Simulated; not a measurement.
## Quadrupolar parameters in LiPH₂O₃

The cell is a computed structure from the Materials Project (it need not be an observed phase).

Space group Pna2_1 (No. 33); a = 11.1758, b = 5.1351, c = 5.2601 Å.

| site | Wyckoff | site symmetry | x | y | z |
| --- | --- | --- | --- | --- | --- |
| Li | 4a | 1 | 0.4207 | 0.9811 | 0.2619 |
| H5 | 4a | 1 | 0.1606 | 0.9932 | 0.6187 |
| H9 | 4a | 1 | 0.6303 | 0.5654 | 0.1501 |
| P | 4a | 1 | 0.3446 | 0.6849 | 0.7449 |
| O17 | 4a | 1 | 0.4282 | 0.8841 | 0.6274 |
| O21 | 4a | 1 | 0.1238 | 0.1624 | 0.5418 |
| O22 | 4a | 1 | 0.2109 | 0.7342 | 0.7059 |

One atom of each set is listed.

Computed with an electronic-structure code: DFT, r2SCAN, plane waves and PAW, scalar-relativistic, 500 eV cutoff, Γ-centred 2×5×4 k-points, Fermi–Dirac smearing 0.02 eV.

V_zz is the principal component of the electric field gradient with the largest magnitude, η = (V_xx − V_yy)/V_zz and C_Q = eQV_zz/h. ν_Q = 3|C_Q|/[2I(2I − 1)].

6Li: I = 1, Q = -0.8080 mb; ²H: I = 1, Q = 2.858 mb; ¹⁷O: I = 5/2, Q = -25.58 mb. Nuclear quadrupole moments: year-2017 set (Pyykkö).

(1) What field gradients does the calculation give at each kind of site?

Answers

(1) 

| site | atoms | first shell | C_Q (MHz) | η | ν_Q (MHz) |
| --- | --- | --- | --- | --- | --- |
| Li | 4 | 4 O at 1.96–2.07 Å; also 1 O at 3.27 Å | -0.002 | 0.31 | 0.002 |
| H5 | 4 | 1 O at 1.04 Å; also 1 O at 1.52 Å | 0.119 | 0.18 | 0.178 |
| H9 | 4 | 1 P at 1.41 Å | 0.111 | 0.02 | 0.166 |
| O17 | 4 | 1 P at 1.52 Å, 2 Li at 1.96–1.99 Å | -5.10 | 0.18 | 0.766 |
| O21 | 4 | 1 H at 1.04 Å, 1 P at 1.61 Å, 1 Li at 2.07 Å; also 1 Li at 3.27 Å | 6.50 | 0.97 | 0.975 |
| O22 | 4 | 1 P at 1.53 Å, 1 Li at 1.99 Å; also 1 H at 1.52 Å | -5.03 | 0.32 | 0.755 |

At H5 V_zz points along its bond to O (within 3°). At H9 V_zz points along its bond to P (within 1°). At O17 V_zz points along its shortest bond, to P (within 2°).

P has no stable isotope with a ground-state quadrupole moment in the table, so these sites are left out.

The largest force is 0.5 eV/Å, so the atoms aren't at the calculated equilibrium and relaxing them would move these values. With these PAW files V_zz is typically within 2 to 3 % of all-electron values, but misses above 10 % occur on Li. Where η is near 1 the sign of V_zz means little.

Cost: the run behind this (28 atoms in its input) took 81 s (wall time) on one thread of Intel Xeon Platinum 8488C (Sapphire Rapids). Command: `dft run input.yaml --threads 1 --pin off --max-ram 2560MiB --backend cpu --events-out ev --progress --plain --runs-dir out`. The host was shared, and the program was a development build.
